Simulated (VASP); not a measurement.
Set up this calculation in VASP 6.6.1, as the native input.

```
Task                   : relaxation of cell and atoms
Functional             : AM05
Potentials or basis    : VASP PAW PBE potentials, release 64 (Sr_sv, Sn_d, O)
Cutoff                 : 600 eV
k mesh                 : 8 × 8 × 8
Occupations            : gaussian, width 0.03 eV
Spin                   : no spin polarisation
Further INCAR settings : ALGO = Normal; EDIFF = 1e-07; IBRION = 2; EDIFFG = -0.005; NSW = 90; ISIF = 3
```

The structure of Sr3SnO lies in POSCAR:

```
Sr3SnO                                  
1.0
    5.1168360741      0.0000000000     -0.0000000000
   -0.0000000000      5.1168360741      0.0000000000
   -0.0000000000      0.0000000000      5.1168360741
  Sr              Sn              O             
     3     1     1
Direct
     0.0000000000000000    0.5000000000000000    0.5000000000000000
     0.5000000000000000    0.0000000000000000    0.5000000000000000
     0.5000000000000000    0.5000000000000000    0.0000000000000000
     0.0000000000000000    0.0000000000000000    0.0000000000000000
     0.5000000000000000    0.5000000000000000    0.5000000000000000
```

One way to write it, as run:

INCAR

```
  ALGO = Normal
  EDIFF = 1E-7
  EDIFFG = -0.005
  ENCUT = 600
  GGA = AM
  IBRION = 2
  ISIF = 3
  ISMEAR = 0
  LASPH = True
  LCHARG = False
  LREAL = False
  LWAVE = False
  NELM = 80
  NSW = 90
  PREC = Accurate
  SIGMA = 0.03
```

KPOINTS

```
k-points
0
Gamma
  8 8 8
```

Potentials or basis: VASP PAW PBE potentials, release 64 (Sr_sv, Sn_d, O).

Command:

```console
$ cat potpaw_PBE.64/Sr_sv/POTCAR potpaw_PBE.64/Sn_d/POTCAR potpaw_PBE.64/O/POTCAR > POTCAR
$ mpirun -np 1 vasp_std > vasp.out
```

Results of the run:

The pressure after relaxing is 0.0 GPa. The band gap on the k mesh is none (metal or under the smearing width).

Caveat: the relaxation stopped at its first step, so nothing moved; the PAW data sets were made with another functional, which shifts forces and pressure a little.

Wall time 94 s on 1 thread of Intel(R) Xeon(R) 6975P-C (Granite Rapids), with other jobs on the host, peak memory 0.37 GiB.
